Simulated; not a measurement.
Cs2SbF5 (Cmcm) from a database of computed structures, relaxed with r2SCAN. The symmetry is Cmcm (No. 63, orthorhombic); a = 6.641 Å, b = 14.324 Å, c = 7.165 Å in the conventional setting, 21.30 Å³ an atom. Cs is surrounded by 12 F at 3.12–3.59 Å; Cs is surrounded by 9 F at 2.95–3.41 Å; Sb is surrounded by 5 F at 1.97–2.09 Å; F is surrounded by 1 Sb at 2.09 Å and 4 Cs at 2.95–3.41 Å; F is surrounded by 1 Sb at 1.97 Å and 5 Cs at 3.08–3.59 Å.

3 runs of the program on this cell differ in the functional (and in the settings that go with it). Levels are in eV from each run's valence top; v1 is the last filled band, c1 the first empty one.

Run A, mean stress 0.0 GPa (compression positive):
```
point     v2     v1    c1    c2
    Γ  -0.37   0.00  5.79  5.81
    Y  -0.18  -0.06  5.48  5.62
   C₀  -0.09  -0.05  5.57  5.75
    Z  -0.13  -0.13  5.74  5.74
   A₀  -0.10  -0.10  5.97  5.97
    T  -0.11  -0.11  5.61  5.61
```

Run B, mean stress +2.7 GPa (compression positive):
```
point     v2     v1    c1    c2
    Γ  -0.37   0.00  5.28  5.31
    Y  -0.16  -0.07  4.97  5.18
   C₀  -0.07  -0.06  5.13  5.24
    Z  -0.12  -0.12  5.24  5.24
   A₀  -0.09  -0.09  5.46  5.46
    T  -0.10  -0.10  5.10  5.10
```

Run C, mean stress +0.7 GPa (compression positive):
```
point     v2     v1    c1    c2
    Γ  -0.41   0.00  6.61  6.63
    Y  -0.22  -0.05  6.26  6.43
   C₀  -0.11  -0.05  6.38  6.51
    Z  -0.15  -0.15  6.55  6.55
   A₀  -0.12  -0.12  6.78  6.78
    T  -0.12  -0.12  6.40  6.40
```

Task: Match the runs to PBE, r2SCAN, HSE06.

Result: A is r2SCAN, B is PBE, C is HSE06. In order of the gap: PBE 4.90, r2SCAN 5.39, HSE06 6.17 eV. The stress vanishes for r2SCAN, which relaxed the cell.

Spin-unpolarised throughout; all numbers are computed.

No spin-orbit coupling is included; it can move band edges with weight on the heavy atoms by tenths of an eV.

The stress of a hybrid is loosely converged in these runs.

The meshes of the hybrids are coarse, so their gaps aren't converged to the digits shown.

Wall-clock times with 16 atoms in the input: r2SCAN single point, 8.8 s; PBE band structure, 21 s; r2SCAN relaxation, 44 s; PBE relaxation, 1.9 min; HSE06 single point, 3.3 min. They ran on one NVIDIA H100 GPU, with 2 threads of AMD EPYC 7R13 (Zen 3). Each time covers all that its run computed. The hosts were shared, so the times are rough. The program was a development build.
